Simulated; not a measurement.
ScAl: course of a relaxation

The calculation used an electronic-structure code, DFT PBEsol, scalar-relativistic, plane waves, PAW. (420 eV cutoff, 16×16×16 k-mesh, Gaussian smearing of 0.10 eV, no spin polarisation)

What was changed: biaxial strain in the a-b plane, c and atoms relaxed: -6.0 %.

Command:

```bash
dft run input.yaml --threads 1 --pin off --max-ram 2560MiB --backend cpu --events-out ev --progress --plain --runs-dir out
```

Input:

```yaml
crystal:
  lattice:
    - [3.1437396608, 0.0, 0.0]
    - [0.0, 3.1437396608, 0.0]
    - [0.0, 0.0, 3.4648024347]
  atoms:
    - { symbol: Sc, position: [0.5, 0.5, 0.5] }
    - { symbol: Al, position: [0.0, 0.0, 0.0] }
basis:
  ecutwfc: 420
kpoints:
  mp_grid: { grid: [16, 16, 16] }
hamiltonian:
  xc: pbesol
scf:
  occupations: { method: gaussian, width: 0.1 }
output:
  forces: true
  stress: true
  eigenvalues: true
relax:
  adjacent_minimum: "off"
  f_tol: 0.008
  max_steps: 40
  cell: { stress_tol: 0.015, fix: [a, b, gamma] }
```

F is the free energy. Steps run on the plane waves of an earlier cell, but the last one, and at times one on the way, on a freshly chosen basis, so a repeated geometry can differ a little in energy. The held parts of the cell keep their stress, so P needn't end at zero.

Steps:

```
step F − F(1) (eV) largest force component (eV/Å) V (Å³/atom) P (GPa)
   1         0.0000                           0.000       17.121     8.89
   2        -0.0604                           0.000       17.956     4.05
   3        -0.0808                           0.000       18.787     0.15
   4        -0.0808                           0.000       18.820     0.01
   5        -0.0827                           0.000       18.820     0.07
   6        -0.0828                           0.000       18.854    -0.07
   7        -0.0828                           0.000       18.854    -0.07
```

Relaxed structure:

```yaml
crystal:
  lattice:
    - [3.14374, 0.00000, 0.00000]
    - [0.00000, 3.14374, 0.00000]
    - [0.00000, 0.00000, 3.81546]
  atoms:
    - { symbol: Sc, position: [0.50000, 0.50000, 0.50000] }
    - { symbol: Al, position: [0.00000, 0.00000, 0.00000] }
```

It takes space group P4/mmm (No. 123, tetragonal). The conventional cell has a = 3.144 Å, b = 3.144 Å, c = 3.815 Å, α = 90.00°, β = 90.00°, γ = 90.00°. Sc (site symmetry 4/mmm) has 8 Al at 2.93 Å and 4 Sc at 3.14 Å as nearest neighbours. Al (site symmetry 4/mmm) has 8 Sc at 2.93 Å and 4 Al at 3.14 Å as nearest neighbours.

The run converged. Time: 56 s on 1 thread of Arm Neoverse V2, with other jobs on the host, peak memory 0.46 GiB.